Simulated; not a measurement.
# Li3Sb (Fm-3m) under several functionals

Plane-wave DFT with scalar-relativistic PAW potentials. The same structure was relaxed (cell and atoms, symmetry kept) in separate runs at each level. No spin polarisation.

Task: How do the levels LDA, PBE, PBEsol, r2SCAN compare?

Result:
| level | cutoff (eV) | k mesh | V (Å³/atom) | a (Å) | gap (eV) | B0 (GPa) |
| --- | --- | --- | --- | --- | --- | --- |
| LDA | 420 | 8×8×8 | 16.237 | 6.381 | 0.77 | 37 |
| PBEsol | 420 | 8×8×8 | 17.071 | 6.488 | 0.72 | – |
| r2SCAN | 500 | 8×8×8 | 17.519 | 6.544 | 1.10 | 34 |
| PBE | 420 | 8×8×8 | 17.543 | 6.548 | 0.71 | 32 |

The usual order of volumes, LDA < PBEsol < PBE, holds here (16.237, 17.071, 17.543 Å³/atom). As a rule LDA overbinds; PBEsol, built on the gradient expansion of slowly varying densities, lies between LDA and PBE; PBE's stronger gradient term for exchange weakens bonds. r2SCAN lies 0.1 % under PBE in volume. B0 goes from 37.0 to 32.4 GPa as the volume grows by 8.0 %; on one curve with B' = 3.9 the volume alone, B ∝ V^(−B'), would give 27.5 GPa, and the rest of the difference is the functional's own stiffness. Each gap belongs to its own cell, so it mixes the functional's effect with that of the volume; gaps are the least found on the k mesh or on a band path.

Spin-orbit coupling is left out, which matters for the bands of heavy elements.

Timing: 25 of the runs behind this (inputs of 4 atoms) took 1.6 to 22 s of wall time each (median 2.4 s), on 1 to 4 threads of Arm Neoverse V1 or Intel Xeon 6975P-C (Granite Rapids). For example: LDA single point (7 runs), 1.6 to 2.1 s each on one thread; r2SCAN cell relaxation, 22 s on one thread. This isn't a like-for-like benchmark. The hosts were shared, so the times are rough. The program was a development build.
